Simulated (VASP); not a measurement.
Runs of VASP 6.6.1 on VS2. Symmetry: P-3m1, No. 164, trigonal system. Conventional cell: a = 3.270 Å, b = 3.270 Å, c = 5.933 Å, α = 90.00°, β = 90.00°, γ = 120.00°. Around V (site symmetry -3m) lie 6 S at 2.36 Å. S (site symmetry 3m) is surrounded by 3 V at 2.36 Å. The cell is a database's computed one.

| potentials or basis | pressure (GPa) | moment (μB) | largest force (eV/Å) |
| --- | --- | --- | --- |
| VASP PAW PBE potentials, release 64 (V_sv, S) | -0.8 | 0.69 | 0.18 |
| VASP PAW PBE potentials, release 54 (V_sv, S) | -0.8 | 0.69 | 0.18 |
| VASP PAW PBE potentials, release 64 (V, S) | -1.3 | 0.70 | 0.14 |
| VASP PAW PBE potentials, release 64 (V_sv, S_h) | -0.8 | 0.69 | (a) |
| VASP PAW PBE potentials, release 64 (V_sv_GW, S_GW) | -0.8 | 0.69 | 0.18 |

Alike in all rows: task band structure; level PBE; spin collinear, ferromagnetic start; cell as given; k mesh 7 × 7 × 4; cutoff (eV) 900; smearing fermi-dirac 0.05 eV.

**Question.** Fill in the values left out.

**Answer.** (a) 0.19.

Caveats: this functional lacks dispersion, which binds the layers, so the pressure and a relaxed spacing across them are unreliable.

The runs don't all hold the same shells in valence.

Timing: 5 timed runs behind this (PBE band structure; inputs of 3 atoms) needed 6.9 to 11 min of wall time each (median 7.5 min), on one MPI rank of Intel Xeon Platinum 8259CL (Skylake/Cascade Lake). Launch command: `mpirun -np 1 vasp_std > vasp.out`. The hosts were shared, so the times are rough.
